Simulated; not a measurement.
A plane-wave DFT run (scalar-relativistic PAW potentials unless the input names others): input and command.

```yaml
crystal:
  lattice:
    - [-1.6142409343, 1.6142409343, 3.9204706362]
    - [1.6142409343, -1.6142409343, 3.9204706362]
    - [1.6142409343, 1.6142409343, -3.9204706362]
  atoms:
    - { symbol: I, position: [0.0, 0.0, 0.0] }
basis:
  ecutwfc: 500
kpoints:
  mp_grid: { grid: [18, 18, 18] }
hamiltonian:
  xc: r2scan
  hubbard: { sites: [{ species: I, l: p, u_eff: -5.0 }] }
scf:
  occupations: { method: gaussian, width: 0.1 }
  max_iter: 50
output:
  forces: true
  eigenvalues: true
  stress: true
```

```bash
dft run input.yaml --threads 1 --pin off --max-ram 2560MiB --backend cpu --events-out ev --progress --plain --runs-dir out
```

Abridged log:
```
Basis set: ecut = 500 eV, 1039 PW (Γ), exchange–correlation on 144×144×144 points (64 copies of the dense FFT grid, shifted against one another)
Bands: 13, of which v1, the nominal top of the filled ones, is band 9 counted from 1 (8 counted from 0)
Symmetry: 16 space group operations
k-points: 480 of 5832
SCF iter   1: F=—  HF=-7530.033128 eV  |F-HF|=—  |Δ(HF+E_count)|=         —  Δρ=1.40e-2  dr2=9.00e-2  dr2_τ=4.16e-4  ethr=5.32e-4  ⟨swp⟩=1.1  Hψ=52371  notcnv=0
SCF iter   2: F=—  HF=-7529.843981 eV  |F-HF|=—  |Δ(HF+E_count)|=   1.89e-1  Δρ=4.82e-3  dr2=1.16e-2  dr2_τ=1.10e-4  ethr=5.29e-4  ⟨swp⟩=2.4  Hψ=10148  notcnv=0  defer=1
SCF iter   3: F=—  HF=-7529.828932 eV  |F-HF|=—  |Δ(HF+E_count)|=   1.50e-2  Δρ=2.54e-3  dr2=2.49e-3  dr2_τ=2.32e-5  ethr=6.83e-5  ⟨swp⟩=1.3  Hψ=10020  notcnv=0
SCF iter   4: F=—  HF=-7529.827576 eV  |F-HF|=—  |Δ(HF+E_count)|=   1.36e-3  Δρ=7.15e-4  dr2=2.65e-4  dr2_τ=1.82e-6  ethr=1.46e-5  ⟨swp⟩=2.0  Hψ=7229  notcnv=0
SCF iter   5: F=—  HF=-7529.827349 eV  |F-HF|=—  |Δ(HF+E_count)|=   2.27e-4  Δρ=3.63e-4  dr2=6.71e-5  dr2_τ=2.11e-7  ethr=1.56e-6  ⟨swp⟩=1.7  Hψ=6971  notcnv=0
SCF iter   6: F=—  HF=-7529.827279 eV  |F-HF|=—  |Δ(HF+E_count)|=   6.96e-5  Δρ=1.27e-4  dr2=7.72e-6  dr2_τ=2.16e-8  ethr=3.95e-7  ⟨swp⟩=1.1  Hψ=6151  notcnv=0
SCF iter   7: F=-7529.827272 eV  HF=-7529.827272 eV  |F-HF|=1.01e-9  |Δ(HF+E_count)|=   6.82e-6  Δρ=1.28e-5  dr2=2.76e-8  dr2_τ=1.23e-9  ethr=5.88e-10  ⟨swp⟩=6.3  Hψ=34628  notcnv=0
SCF 1 converged in 7 iterations: F = -7529.827272 eV  dr2 = 2.76e-8
SCF converged after 7 iterations
Free energy (F): -7529.827272 eV
Harris-Foulkes:  -7529.827272 eV  (|F-HF|=1.01e-9)
Internal energy: -7529.823149 eV  (E = F + TS)
E sigma→0 (E₀):  -7529.825211 eV
Entropy (-TS):   -0.004123 eV (-4.123 meV/atom)
Fermi energy:    7.003826 eV
--- Forces (eV/Å), atoms counted from 1 ---
  atom   1  I      0.00000000     0.00000000     0.00000000
--- Stress (GPa, compression-positive) ---
       -0.065309       0.000000       0.000000
        0.000000      -0.065309       0.000000
        0.000000       0.000000      -0.117499
  P = ⅓ Tr σ = -0.0827 GPa (-0.827 kbar)
Occupation matrices written to <dir>
```

Q: Find the fault.

A: The fault is an enormous or negative U (hamiltonian.hubbard: not typed → {"sites": [{"species": "I", "l": "p", "u_eff": -5.0}]}, the first being the value of the sound run). Setting it back cures it. The run converged all the same, with an energy at zero smearing 1.9 eV/atom below the reference's (the Hamiltonian itself differs), pressure -0.08 GPa, largest force 0.000 eV/Å, no gap on the mesh, so convergence alone doesn't show that an input is right. A reference run from the same start on usual settings converged with pressure -0.01 GPa, largest force 0.000 eV/Å, no gap on the mesh.

Time: 38 s on 1 thread of Arm Neoverse V2, on a shared host, peak memory 0.81 GiB.